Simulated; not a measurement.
The system is LiO.

```
CELL_PARAMETERS angstrom
2.67161 0.00000 0.00000
0.00000 2.67161 0.00000
0.00000 0.00000 2.13188
ATOMIC_POSITIONS crystal
O 0.50000 0.50000 0.50000
Li 0.00000 0.00000 0.00000
```

The cell comes from a database or a generator and needn't be the stable form of this composition.

Program: an electronic-structure code. Alike in all runs: task band structure; potentials or basis built-in PAW; no spin polarisation; cell as given; k mesh 10 × 10 × 12; cutoff (eV) 420; smearing fermi-dirac 0.05 eV.

Order these runs on this cell by their pressure, lowest first.
A. level LDA
B. level RPBE
C. level PBEsol
D. level BLYP

A (-10.9 GPa), C (-5.6 GPa), D (1.2 GPa), B (3.0 GPa).

Caveats: an odd number of electrons without spin polarisation forces a metal; a magnetic or distorted state may lie lower; the PAW data sets come from PBE, with cores solved anew for the run's functional, which leaves a small shift of forces and pressure.

Runs at the PBE level aren't shown here.

Time and hardware: 4 timed runs behind this (inputs of 2 atoms) took 0.72 to 0.9 s of wall time each, on 2 threads of Intel Xeon 6975P-C (Granite Rapids). The hosts were shared, so the times are rough. The program was a development build.
